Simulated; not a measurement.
From BaS to MgS

Computed with DFT PBE, scalar-relativistic, plane waves, PAW. Settings: cutoff 420 eV, Γ-centred meshes spaced at most about 0.3 Å⁻¹ (2π included), Gaussian smearing. No spin polarisation.

Formation energies are uncorrected and refer to the elements' standard structures at the same level.

BaS in the tungsten carbide type (P-6m2 (No. 187); invented) has a = 4.365 Å, c = 3.978 Å, 32.83 Å³/atom, shortest distance 3.21 Å (Ba–S), formation energy -1.996 eV/atom, a gap of 2.04 eV on its mesh:

```cif
data_structure
_symmetry_space_group_name_H-M 'P 1'
_symmetry_Int_Tables_number 1
_cell_length_a 4.3655
_cell_length_b 4.3655
_cell_length_c 3.9781
_cell_angle_alpha 90.000
_cell_angle_beta 90.000
_cell_angle_gamma 120.000
_cell_volume 65.65
loop_
_atom_site_label
_atom_site_type_symbol
_atom_site_fract_x
_atom_site_fract_y
_atom_site_fract_z
_atom_site_occupancy
Ba1 Ba 0.00000 0.00000 0.00000 1
S1 S 0.33333 0.66667 0.50000 1
```

**Question.** The element Mg takes the place of Ba, and the cell is relaxed in the same type. What changes?

**Answer.** MgS (invented) has a = 3.611 Å, c = 3.305 Å, 18.66 Å³/atom, shortest distance 2.66 Å (Mg–S), formation energy -1.195 eV/atom, a gap of 1.15 eV on its mesh. The volume per atom changes by -43.2 % and the formation energy by +0.801 eV/atom (from unrounded values). The gap narrows by 0.89 eV. The covalent radius goes from 2.15 Å (Ba) to 1.41 Å (Mg), a change of -0.74 Å, and the nearest contact of that site goes from 3.21 Å (Ba–S) to 2.66 Å (Mg–S); the electronegativity goes from 0.89 to 1.31. The lowest form of BaS computed here is another, rock salt type, Fm-3m (COD), 137 meV/atom lower. The lowest form of MgS computed here is another, rock salt type, Fm-3m (COD), 249 meV/atom lower.

```
Mg S
1.0
     3.61091    0.00000    0.00000
    -1.80545    3.12714    0.00000
     0.00000    0.00000    3.30526
Mg S
1 1
Direct
  0.00000 0.00000 0.50000
  0.66667 0.33333 0.00000
```

Kohn–Sham gaps at this level usually fall short of measured ones. The reference form of S is held partly by dispersion forces, which this level lacks. A cell with a lower form of its own composition isn't stable at this level. Some types were kept out of the candidates beforehand, so the set may lack a known form.
